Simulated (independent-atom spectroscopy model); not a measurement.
Model calculation of the refractive index n = 1 − δ + i β from Henke atomic scattering factors, independent atoms; the tables cover 30 eV to 30 keV.

The intended calculation: SnTePbSe, density 6.98 g/cm³, photon energy 6930.3 eV.

**Question.** The run returned δ = 2.413e-06 and β = 3.230e-07. What was wrong with the input?

**Answer.** The density was typed ten times too small, and δ and β scale with it. The sound input gives δ = 2.413e-05 and β = 3.230e-06. The typed input was:

```yaml
formula: SnTePbSe
density: 0.698   # g/cm3
photon_energy: 6930.3   # eV
```
